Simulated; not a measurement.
BaMn2Sb2:

```
CELL_PARAMETERS angstrom
-2.26515 2.26515 6.47191
2.26515 -2.26515 6.47191
2.26515 2.26515 -6.47191
ATOMIC_POSITIONS crystal
Ba 0.00000 0.00000 0.00000
Sb 0.36377 0.36377 0.00000
Sb 0.63623 0.63623 0.00000
Mn 0.25000 0.75000 0.50000
Mn 0.75000 0.25000 0.50000
```

The cell is a database's computed one.

Base run:

| Quantity | Value |
| --- | --- |
| Program | unnamed code |
| Functional | LDA |
| Potentials or basis | built-in PAW |
| Cutoff | 420 eV (not typed: the program's choice for these potentials) |
| k mesh | 6 × 6 × 6 |
| Occupations | fermi-dirac, width 0.05 eV |
| Spin | non-collinear spin, ferromagnetic start, spin-orbit coupling |
| Starting moments | [[0.0, 0.0, 0.0], [0.0, 0.0, 0.0], [0.0, 0.0, 0.0], [4.0, 0.0, 0.0], [4.0, 0.0, 0.0]] μB |

Its results: band gap on the k mesh none (metal or under the smearing width); pressure -5.3 GPa; net moment 7.50 μB per cell; largest force 0.420 eV/Å.

The run is repeated on the same cell with these changes: functional from LDA to PBE. What comes out?

Band gap on the k mesh none (metal or under the smearing width); pressure 0.2 GPa; net moment 7.72 μB per cell; largest force 0.055 eV/Å.

PBE binds less tightly than LDA, so the same cell stands under more pressure.

Caveats: only a ferromagnetic start was run, and an antiferromagnetic order may lie lower in energy; the thresholds are loose for stress; the PAW data sets come from PBE, with cores solved anew for the run's functional, which leaves a small shift of forces and pressure (some runs).

Wall times with 5 atoms in the input: LDA band structure with spin-orbit coupling, 9.5 min; PBE band structure with spin-orbit coupling, 9.8 min. They ran on 2 threads of Intel Xeon at 2.5 GHz (Skylake/Cascade Lake). Launch command: `dft run input.yaml --threads 2 --pin off --max-ram 5632MiB --backend cpu --events-out ev --progress --plain --runs-dir out`. Each time covers all that its run computed. The hosts were shared, and the program was a development build.
